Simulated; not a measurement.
ZrCu₅ and its competing phases

Theory: DFT PBE, scalar-relativistic, plane waves, PAW. All cells share a 420 eV cutoff and Γ-centred k meshes spaced about 0.3 Å⁻¹ or finer (0.25 for metals, 2π included). No spin polarisation.

Energies over the elements count from the elements' standard structures at the same level, with no fitted energy shifts.

Temperature and zero-point effects are left out. The k mesh leaves some 4 meV/atom of noise in the energy of each metallic cell.

The competitors are the elements and 9 reference phases of this chemical system (from databases or known types, among them Zr14Cu51, Zr2Cu, Zr3Cu, Zr3Cu8, Zr7Cu10, ZrCu, ZrCu2, ZrCu3), relaxed at the same level; other known phases may be missing.

The candidate was reached from: random cell.

```cif
data_structure
_symmetry_space_group_name_H-M 'P 1'
_symmetry_Int_Tables_number 1
_cell_length_a 4.8787
_cell_length_b 4.8787
_cell_length_c 4.8787
_cell_angle_alpha 60.000
_cell_angle_beta 60.000
_cell_angle_gamma 60.000
_cell_volume 82.11
loop_
_atom_site_label
_atom_site_type_symbol
_atom_site_fract_x
_atom_site_fract_y
_atom_site_fract_z
_atom_site_occupancy
Zr1 Zr 0.00000 0.00000 0.00000 1
Cu1 Cu 0.25000 0.25000 0.25000 1
Cu2 Cu 0.12740 0.62420 0.62420 1
Cu3 Cu 0.62420 0.62420 0.62420 1
Cu4 Cu 0.62420 0.12740 0.62420 1
Cu5 Cu 0.62420 0.62420 0.12740 1
```

The lowest competing mixture at this composition:

```
   phase    space group             source  share of atoms  ΔE_f (eV/atom)
      Cu              -            element          0.2262         -0.0001
Zr14Cu51  P-6 (No. 174)  Materials Project          0.7738          -0.179
```

The lowest database cell of Cu (-0.0001) lies slightly below the reference, hence the non-zero entry.

Question: What are the hull's energy here, the candidate's formation energy and its margin?

Answer: The hull lies at -0.139 eV/atom, the weighted sum of the last column. The candidate has -0.135 eV/atom, which is level with it within the noise. The same end was reached from a cell as deposited in COD.
